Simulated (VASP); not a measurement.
VO, 2 atoms in the cell. The typed cell holds 2 atoms: a = 3.088 Å, b = 3.088 Å, c = 3.088 Å, α = 60.16°, β = 60.16°, γ = 60.16°. The cell comes from a database or a generator and needn't be the stable form of this composition. The cell isn't the ideal one: atoms moved at random, drawn with an rms of 0.05 Å.

```yaml
Program: VASP 6.6.1
Task: single point
Functional: PBE
Potentials_or_basis: VASP PAW PBE potentials, release 64 (V_sv, O)
Cutoff: 520 eV
k_mesh: 10 × 10 × 10
Occupations: fermi-dirac, width 0.05 eV
Spin: collinear spin, ferromagnetic start
Starting_moments: "[2.0, 0.0] μB"
Further_INCAR_settings: ALGO = Normal; EDIFF = 1e-07; NBANDS = 20
```

Potentials or basis: VASP PAW PBE potentials, release 64 (V_sv, O).

The run is started by

```sh
$ cat potpaw_PBE.64/V_sv/POTCAR potpaw_PBE.64/O/POTCAR > POTCAR
$ mpirun -np 1 vasp_std > vasp.out
```

Hardware: 1 thread of Intel(R) Xeon(R) 6975P-C (Granite Rapids), with other jobs on the host.

Task: How long does it take, and how much memory?

Result: Run time: 3.7 min on 1 thread of Intel(R) Xeon(R) 6975P-C (Granite Rapids) (shared host), peak memory 0.39 GiB. Counts: scf iterations 18, k points 504.
